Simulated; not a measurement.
Input and command of a calculation (plane waves; scalar-relativistic PAW potentials unless the input names others):

```yaml
crystal:
  lattice:
    - [3.9259899027, 0.0, 0.0]
    - [-1.9629949513, 3.4000069907, 0.0]
    - [0.0, 0.0, 4.3096303781]
  atoms:
    - { symbol: Xx, position: [0.3333333333, 0.6666666667, 0.6049246687] }
    - { symbol: F, position: [0.6666666667, 0.3333333333, 0.3950753313] }
    - { symbol: F, position: [0.0, 0.0, 0.0] }
    - { symbol: Lu, position: [0.0, 0.0, 0.5] }
basis:
  ecutwfc: 420
kpoints:
  mp_grid: { grid: [9, 9, 6] }
hamiltonian:
  xc: pbe
scf:
  occupations: { method: gaussian, width: 0.02 }
  max_iter: 100
output:
  forces: true
  eigenvalues: true
  stress: true
```

```bash
dft run input.yaml --threads 2 --pin off --max-ram 5632MiB --backend cpu --events-out ev --progress --plain --runs-dir out
```

**Question.** What will the program do with this input?

**Answer.** It refuses it, because of an unknown element (crystal.atoms[0].symbol: "F" → "Xx").

Abridged log:
```
Error: YAML parse error: error: line 7 column 17: `Xx` is not an element symbol (H … Og, case-exact)
 --> <input>:7:17
  |
5 |     - [0.0, 0.0, 4.3096303781]
6 |   atoms:
7 |     - { symbol: Xx, position: [0.3333333333, 0.6666666667, 0.6049246687] }
  |                 ^ `Xx` is not an element symbol (H … Og, case-exact)
8 |     - { symbol: F, position: [0.6666666667, 0.3333333333, 0.3950753313] }
9 |     - { symbol: F, position: [0.0, 0.0, 0.0] }
  |
```

A reference run of the cell with lattice vectors 3.9260 0.0000 0.0000; -1.9630 3.4000 0.0000; 0.0000 0.0000 4.3096 Å and the atoms in their places converged with pressure 0.00 GPa, largest force 0.003 eV/Å, gap on the mesh 6.74 eV.
